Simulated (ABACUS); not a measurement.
The system is TiSi.

```
Ti Si
1.0
     1.81618   -2.11762    0.00000
     1.81618    2.11762    0.00000
     0.00000    0.00000    3.80393
Ti Si
1 1
Direct
  0.50000 0.50000 0.00000
  0.00000 0.00000 0.50000
```

The cell comes from a database or a generator and needn't be the stable form of this composition.

Base run:

| Quantity | Value |
| --- | --- |
| Program | ABACUS 3.10.1 |
| Functional | PBEsol |
| Potentials or basis | SG15 ONCV 1.2 PBE |
| Cutoff | 1361 eV |
| Density cutoff | 5442 eV |
| Basis | DZP LCAO (the cutoffs set its grid) |
| k mesh | 10 × 10 × 7 |
| Occupations | fermi-dirac, width 0.05 eV |
| Spin | no spin polarisation |

Its results: band gap on the k mesh none (metal or under the smearing width); pressure -1.4 GPa.

Q: After a change of settings the same cell gave: band gap on the k mesh none (metal or under the smearing width); pressure -3.8 GPa. Which change was it?
A. functional from PBEsol to LDA
B. functional from PBEsol to SCAN
C. functional from PBEsol to AM05
D. functional from PBEsol to BLYP

A: A.

LDA binds more tightly than PBEsol, so the same cell stands under less pressure.

Caveats: the atomic orbitals were generated for these runs and aren't a published set; the potentials were made for another functional, which shifts forces and pressure; the basis of atomic orbitals isn't converged, which shifts pressures, moduli and gaps.

Run times: 7 timed runs behind this (inputs of 2 atoms) needed 4 to 13 s of wall time each (median 4.3 s), on 4 MPI ranks of Intel Xeon 6975P-C (Granite Rapids). Of these: AM05 single point, 4 s; BLYP single point, 4.1 s; PBE single point, 4.1 s; PBEsol single point, 4.3 s; LDA single point, 4.4 s; SCAN single point, 13 s. Each time covers all that its run computed. The hosts were shared, so the times are rough.
